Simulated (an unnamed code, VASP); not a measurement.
# Mg in VASP and in the unnamed code

INCAR

```
SYSTEM = Mg
  PREC = Accurate
  ENCUT = 520
  EDIFF = 1E-8
  ISMEAR = -1
  SIGMA = 0.05
  LREAL = .False.
  LASPH = .True.
  NELM = 80
  ALGO = Normal
  ISIF = 2
  LWAVE = .False.
  LCHARG = .False.
  GGA = PS
  LEFG = .True.
  NBANDS = 7
```

File KPOINTS:

```
regular mesh
0
Gamma
  16 16 16
  0 0 0
```

The input POSCAR:

```
Mg
1.0
   -1.4765000000      1.4765000000      1.4765000000
    1.4765000000     -1.4765000000      1.4765000000
    1.4765000000      1.4765000000     -1.4765000000
Mg
1
Direct
    0.0000000000      0.0000000000      0.0000000000
```

Input for the unnamed code:

```yaml
crystal:
  lattice:
    - [-1.4765, 1.4765, 1.4765]
    - [1.4765, -1.4765, 1.4765]
    - [1.4765, 1.4765, -1.4765]
  atoms:
    - { symbol: Mg, position: [0.0, 0.0, 0.0] }
kpoints:
  mp_grid: { grid: [16, 16, 16] }
  band_path:
    path:
      - [0.0, 0.0, 0.0]
      - [0.5, -0.5, 0.5]
      - [0.0, 0.0, 0.5]
      - [0.0, 0.0, 0.0]
      - [0.25, 0.25, 0.25]
      - [0.5, -0.5, 0.5]
      - [0.25, 0.25, 0.25]
      - [0.0, 0.0, 0.5]
    npoints: 14
scf:
  occupations: { method: fermi_dirac, width: 0.05 }
hamiltonian:
  xc: pbesol
  pseudopotentials: { kind: paw }
output:
  forces: true
  stress: true
  eigenvalues: true
  efg: { contact_densities: true }
  populations: true
  bader: true
  dos: { projected: true, de: 0.2, e_range: [-14, 8] }
  write_density: true
  write_potential: true
  elf: true
  volumetric_format: npy
```

Alike in both runs: task electric field gradients; functional PBEsol; k mesh 16 × 16 × 16; occupations fermi-dirac, width 0.05 eV; no spin polarisation.

```csv
,VASP,unnamed code
version,VASP 6.6.1,unnamed code
potentials or method,"VASP PAW PBE potentials, release 64 (Mg)","PAW with the unnamed code's default frozen-core files, scalar-relativistic"
plane-wave cutoff (eV),520,420
valence electrons in the cell,2,10
```

```csv
,VASP,unnamed code,unnamed code less VASP
Vzz of the field gradient on the site that differs most (V/Å²),0.0,0.0,0.00
```

The functional is the same, so the differences come from potentials, cutoffs and numerics. The two sets of potentials don't hold the same shells in valence.

Time and hardware:

|  | VASP | unnamed code |
| --- | --- | --- |
| wall time | not given | 83 s |
| run on | 1 core | 1 thread |
| processor | Intel Xeon Platinum 8375C (Ice Lake) | Intel Xeon Platinum 8488C (Sapphire Rapids) |
| launch command | `mpirun -np 1 vasp_std > vasp.out` | `dft run input.yaml --threads 1 --pin off --max-ram 3072MiB --backend cpu --events-out ev --progress --plain --runs-dir out` |

Each run was timed once on a host shared with other jobs, which can slow it. A time includes anything else that the run computed. The unnamed code was a development build. These times show the scale of the cost.
